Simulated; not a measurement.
**BeNi under changes of volume**

One of the cells (8.657 Å³/atom); the others are scaled copies at fixed shape and fractional positions:

```
Ni Be
1.0
     2.58700    0.00000    0.00000
     0.00000    2.58700    0.00000
     0.00000    0.00000    2.58700
Ni Be
1 1
Cartesian
  1.2935 1.2935 1.2935
  0.0000 0.0000 0.0000
```

The cell comes from a database or a generator and needn't be the stable form of this composition.

- Program: an electronic-structure code
- Functional: PBEsol
- Potentials or basis: built-in PAW
- Cutoff: 420 eV (not typed: the program's choice for these potentials)
- k mesh: 10 × 10 × 10
- Occupations: fermi-dirac, width 0.05 eV
- Spin: collinear spin, ferromagnetic start
- Starting moments: [1.0, 0.0] μB

| volume (Å³/atom) | energy over the lowest point (meV/atom) | pressure (GPa) |
| --- | --- | --- |
| 8.137 | ? | ? |
| 8.311 | 7.66 | 8.0 |
| 8.484 | 1.50 | 3.5 |
| 8.657 | 0.00 | -0.6 |
| 8.830 | 2.71 | -4.3 |
| 9.003 | 9.23 | -7.7 |
| 9.176 | 19.17 | -10.7 |

**Question.** What does the run at 8.137 Å³/atom give?

**Answer.** Energy over the lowest point 19.02 meV/atom; pressure 13.1 GPa.

Worked out: A Birch-Murnaghan fit of order 3 (a polynomial in V^(-2/3)) to the other rows has its minimum at 8.63 Å³/atom with B0 = V·E''(V) = 198 GPa and B' = 4.1. It gives 19.08 meV/atom at 8.137 Å³/atom, against the run's 19.02, and -dE/dV = 13.1 GPa, against 13.1.

Energies are extrapolated to zero smearing.

Caveats: the PAW data sets come from PBE, with cores solved anew for the run's functional, which leaves a small shift of forces and pressure; the starting moments weren't kept.

Cost: 7 timed runs behind this (PBEsol single point; inputs of 2 atoms) took 1.6 to 2 s of wall time each (median 1.7 s), on 2 threads of Arm Neoverse V2. Launch command: `dft run input.yaml --threads 2 --pin off --max-ram 5632MiB --backend cpu --events-out ev --progress --plain --runs-dir out`. The hosts were shared with other jobs. The program was a development build.
